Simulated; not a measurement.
**KTaF₆: 41K NMR of the central transition**

Cell: a computed structure from the Materials Project (it need not be an observed phase), taken as it stands.

Space group P-4c2 (No. 116); a = 5.2320, c = 9.6523 Å.

```csv
site,Wyckoff,site symmetry,x,y,z
K,2c,-4..,0.0000,0.0000,0.0000
Ta,2b,2.22,0.5000,0.5000,0.2500
F5,4e,..2,0.2405,0.2405,0.2500
F9,8j,1,0.3154,0.6823,0.1109
```

One atom of each set is listed.

Level of theory: DFT, PBE, plane waves and PAW (field gradients read without the response of the frozen cores, which leaves them typically 4 to 6 % off), with spin–orbit coupling, 420 eV cutoff, Γ-centred 4×4×2 k-points, Fermi–Dirac smearing 0.02 eV.

41K has I = 3/2 and Q = 73.40 mb (Pyykkö 2018); at 21.1 T its Larmor frequency is ν₀ = 23.0 MHz. Only the quadrupole interaction is simulated: positions count from each site's isotropic chemical shift, and J coupling is left out, as are shift anisotropy and dipolar coupling, which fast spinning averages.

Simulated pattern of one K site (fast magic-angle spinning, Gaussian broadening 0.2 kHz):

offset (kHz), height and a bar:
```
   -3.726          0 
   -3.639          1 
   -3.551          3 #
   -3.464          5 #
   -3.376          6 ##
   -3.289          6 ##
   -3.201          6 ##
   -3.114          6 ##
   -3.026          6 ##
   -2.939          6 ##
   -2.851          6 ##
   -2.764          7 ##
   -2.676          7 ##
   -2.589          7 ##
   -2.501          7 ##
   -2.413         11 ###
   -2.326         31 #########
   -2.238         65 ####################
   -2.151         78 #######################
   -2.063         66 ####################
   -1.976         54 ################
   -1.888         48 ##############
   -1.801         44 #############
   -1.713         42 #############
   -1.626         41 ############
   -1.538         41 ############
   -1.451         40 ############
   -1.363         41 ############
   -1.276         41 ############
   -1.188         43 #############
   -1.101         44 #############
   -1.013         47 ##############
   -0.926         50 ###############
   -0.838         56 #################
   -0.750         67 ####################
   -0.663         86 ##########################
   -0.575        100 ##############################
   -0.488         72 ######################
   -0.400         25 #######
   -0.313          4 #
```

Question: Which |C_Q| and η does the pattern imply?

Answer: The pattern spans 3.06 kHz before broadening and its centre of gravity is at -1.43 kHz, which fixes P_Q; the places of the horns and steps fix η. That gives P_Q = 1.15 MHz, |C_Q| = 1.15 MHz and η = 0.00. The sign of C_Q can't be read from the pattern.

An axis of threefold or higher order runs through K, so V_zz lies along it and η is zero.

The run took 2.9 min of wall time (2.9 min of CPU time) and 1.5 GiB at its peak, on 1 thread of Intel Xeon Platinum 8488C (Sapphire Rapids) (x86_64; 16 cores open to the job, memory cap 3.0 GiB, no GPU), a shared host with a load of 0.2 a core.
